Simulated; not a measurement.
**Sn: equation of state with LDA**

Sn:

```xyz
1
Lattice="-2.0292 2.0292 1.6608 2.0292 -2.0292 1.6608 2.0292 2.0292 -1.6608" Properties=species:S:1:pos:R:3 pbc="T T T"
Sn    0.0000    0.0000    0.0000
```

This isn't the form of Sn at room conditions, which is tetragonal (white tin).

* Program: an electronic-structure code
* Task: equation of state
* Functional: LDA
* Potentials or basis: all-electron LAPW, scalar-relativistic
* Basis error allowed: 0.001 eV/atom
* k mesh: 10 × 10 × 10
* Occupations: fermi-dirac, width 0.05 eV
* Spin: no spin polarisation

The equilibrium volume is 25.65 Å³/atom (rough: see the caveat). The bulk modulus at fixed shape and positions is 58 GPa (rough).

Energy against volume, from the lowest point:
| volume (Å³/atom) | energy (meV/atom) |
| --- | --- |
| 25.712 | 0.00 |
| 26.259 | 2.47 |
| 26.806 | 8.63 |
| 27.353 | 18.03 |
| 27.901 | 30.30 |
| 28.448 | 45.08 |
| 28.995 | 62.08 |

All runs of the series together: 120 s on 1 thread of AMD EPYC 7571, with other jobs on the host.

Caveat: the minimum lies near or beyond the end of the volumes run; the cell was scaled at fixed shape and fractional positions, which overstates the stiffness of a crystal with free parameters, most of all of layers and chains.
